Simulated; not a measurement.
MnAu2:

```
Au Mn
1.0
    -1.68150    1.68150    4.29600
     1.68150   -1.68150    4.29600
     1.68150    1.68150   -4.29600
Au Mn
2 1
Direct
  0.65000 0.65000 0.00000
  0.35000 0.35000 0.00000
  0.00000 0.00000 0.00000
```

- Program: an electronic-structure code
- Task: relaxation of cell and atoms
- Functional: LDA
- Potentials or basis: built-in PAW
- Cutoff: 420 eV (not typed: the program's choice for these potentials)
- k mesh: 8 × 8 × 8
- Occupations: fermi-dirac, width 0.05 eV
- Spin: collinear spin, ferromagnetic start
- Starting moments: [0.0, 0.0, 4.0] μB

At the start: volume 16.20 Å³/atom.

Q: How do energy, volume and symmetry change on relaxing?

A: It ends after 6 steps and the volume is 15.46 Å³/atom (-4.5 %); space group I4/mmm (No. 139, to 0.05 Å); moment 3.83 μB per cell.

The path:
```
step  energy change (eV)  largest force (eV/Å)  volume (Å³)
   1              0.0000                1.8554        48.59
   2             -0.2030                0.4020        46.81
   3             -0.2133                0.0130        46.45
   4             -0.2135                0.0023        46.38
   5             -0.2136                0.0034        46.39
   6             -0.2130                0.0034        46.39
```

Final structure:
```
Au Mn
1.0
    -1.65443    1.65443    4.23703
     1.65443   -1.65443    4.23703
     1.65443    1.65443   -4.23703
Au Mn
2 1
Direct
  0.66116 0.66116 0.00000
  0.33884 0.33884 0.00000
  0.00000 0.00000 0.00000
```

Caveat: the plane-wave basis is chosen anew once the cell has moved, so the energies of steps on either side of that aren't comparable; the PAW data sets come from PBE, with cores solved anew for the run's functional, which leaves a small shift of forces and pressure.

Run time: the LDA cell relaxation behind this (3 atoms in its input) took 58 s of wall time on 2 threads of Arm Neoverse V1, with a peak memory of 0.46 GiB. Command: `dft run input.yaml --threads 2 --pin off --max-ram 5632MiB --backend cpu --events-out ev --progress --plain --runs-dir out`. The host was shared, and the program was a development build.
